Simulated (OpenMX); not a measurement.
# CaF2: single point with PBE

CaF2:

```xyz
3
Lattice="3.5932 0.0000 0.0000 0.0000 3.5932 0.0000 0.0000 0.0000 2.8968" Properties=species:S:1:pos:R:3 pbc="T T T"
Ca    0.0000    0.0000    1.4484
F     1.7966    0.0000    0.0000
F     0.0000    1.7966    0.0000
```

The cell comes from a database or a generator and needn't be the stable form of this composition.

```yaml
Program: OpenMX 3.8.5
Task: single point
Functional: PBE
Potentials_or_basis: OpenMX 2013 PBE set, Ca9.0-s3p2d1, F6.0-s2p2d1, grid cutoff 400 Ry
k_mesh: 5 × 5 × 7
Occupations: fermi-dirac, width 0.05 eV
Spin: no spin polarisation
```

```yaml
Pressure: 14.0 GPa
Band_gap_on_the_k_mesh: 5.06 eV, indirect (least direct gap 5.61 eV)
Mulliken_charges: Ca +1.30; F -0.65 e
```

Levels at points of the mesh, in eV from the valence-band top:
| k point | band 9 | band 10 | band 11 | band 12 | band 13 | band 14 | band 15 | band 16 |
| --- | --- | --- | --- | --- | --- | --- | --- | --- |
| (0.00, 0.00, 0.00) | -1.44 | -1.03 | -0.54 | -0.54 | 5.06 | 7.47 | 8.14 | 8.70 |

Wall time 110 s on 1 thread of Arm Neoverse V2, on a shared host, peak memory 1.1 GiB.

Caveat: Mulliken charges move with the basis; an odd mesh through Γ misses points on the zone boundary, where band edges often lie; the basis of atomic orbitals isn't converged, which shifts pressures, moduli and gaps.
